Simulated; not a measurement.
**Stress against strain in CsAu**

```yaml
crystal:
  lattice:
    - [4.25800, 0.00000, 0.00000]
    - [0.00000, 4.25800, 0.00000]
    - [0.00000, 0.00000, 4.25800]
  atoms:
    - { symbol: Cs, position: [0.50000, 0.50000, 0.50000] }
    - { symbol: Au, position: [0.00000, 0.00000, 0.00000] }
```

Atom numbers follow the list: Cs1, Au2.

Structure: COD 1517937, as refined from experiment and not relaxed.

No spin–orbit coupling, which matters for the heavy atoms here.

Computed with DFT, PBEsol, all-electron LAPW, scalar-relativistic.

Numerical set-up: a Γ-centred 10×10×10 k mesh, Fermi–Dirac smearing of 0.05 eV, basis error target 0.5 meV/atom, no spin polarisation.

The strain is applied along the Cartesian axes of the cell as listed (the other components stay zero). Fractional coordinates are held (clamped ions).

σ is the change of stress from the unstrained cell, whose pressure is -0.86 GPa (positive in compression); in σ tension is positive, so slopes are stress–strain coefficients at that pressure.

Only quantities that a quadratic follows smoothly over the whole series are listed; rougher ones are left out.

| εxx = εyy | σzz (GPa) | σxx (GPa) |
| --- | --- | --- |
| -0.0200 | -0.31 | -0.54 |
| 0.0000 | 0.00 | 0.00 |
| 0.0100 | 0.11 | 0.23 |
| 0.0200 | 0.20 | 0.44 |

Problem. Fit the series and read off the stiffness at zero strain.

Solution. Least-squares fits y = p0 + p1 x + p2 x² to the rows give σzz (GPa): p1 = 12.7, p2 = -130; σxx (GPa): p1 = 24.5, p2 = -120. So 2 C12 = 13 GPa and C11 + C12 = 24 GPa.

Problem. One run, at εxx = εyy = -0.0100, is withheld. Predict its row.

Solution. The fits give -0.14, -0.26; the run gave -0.14, -0.26.

Run times: 5 timed runs behind this (inputs of 2 atoms) needed 30 to 41 s of wall time each (median 40 s), on one thread of Arm Neoverse V2. Launch command: `dft run input.yaml --threads 1 --pin off --max-ram 3072MiB --backend cpu --events-out ev --progress --plain --runs-dir out`. The hosts were shared, and the program was a development build.
